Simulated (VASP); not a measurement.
**CaFeO2 under changes of volume**

One of the cells (12.949 Å³/atom); the others are scaled copies at fixed shape and fractional positions:

```
CELL_PARAMETERS angstrom
3.91656 0.00000 0.00000
0.00000 3.91656 0.00000
0.00000 0.00000 3.37654
ATOMIC_POSITIONS crystal
Fe 0.00000 0.00000 0.00000
Ca 0.50000 0.50000 0.50000
O 0.00000 0.50000 0.00000
O 0.50000 0.00000 0.00000
```

```yaml
Program: VASP 6.6.1
Functional: PBE
Potentials_or_basis: VASP PAW PBE potentials, release 64 (Fe, Ca_sv, O)
Cutoff: 520 eV
k_mesh: 7 × 7 × 8
Occupations: fermi-dirac, width 0.05 eV
Spin: collinear spin, ferromagnetic start
Starting_moments: "[3.0, 0.0, 0.0, 0.0] μB"
```

```csv
volume (Å³/atom),energy over the lowest point (meV/atom),pressure (GPa),moment (μB per cell)
11.933,0.00,0.6,2.80
12.187,0.46,-1.3,2.96
12.441,3.59,-3.0,3.10
12.949,17.83,-6.5,3.28
13.202,?,?,?
13.456,43.08,-9.9,3.34
```

Question: What does the run at 13.202 Å³/atom give?

Answer: Energy over the lowest point 29.07 meV/atom; pressure -8.2 GPa; moment 3.33 μB per cell.

Worked out: A Birch-Murnaghan fit of order 3 (a polynomial in V^(-2/3)) to the other rows has its minimum at 12.01 Å³/atom with B0 = V·E''(V) = 74 GPa (rough, since the energies scatter) at fixed shape and positions, which overstates the stiffness. It gives 29.06 meV/atom at 13.202 Å³/atom, against the run's 29.07, and -dE/dV = -8.0 GPa, against -8.2. A parabola through the other rows of the moment, of slope 0.121 μB per Å³/atom there, gives 3.32 μB, against the run's 3.33.

Energies are extrapolated to zero smearing.

Caveats: a cell with one magnetic atom can't hold antiferromagnetic order, which such compounds often take.

Cost: 6 timed runs behind this (PBE equation of state; inputs of 4 atoms) took 92 s to 2.7 min of wall time each (median 2.2 min), on one MPI rank of Intel Xeon Platinum 8488C (Sapphire Rapids). Launch command: `mpirun -np 1 vasp_std > vasp.out`. The hosts were shared with other jobs.
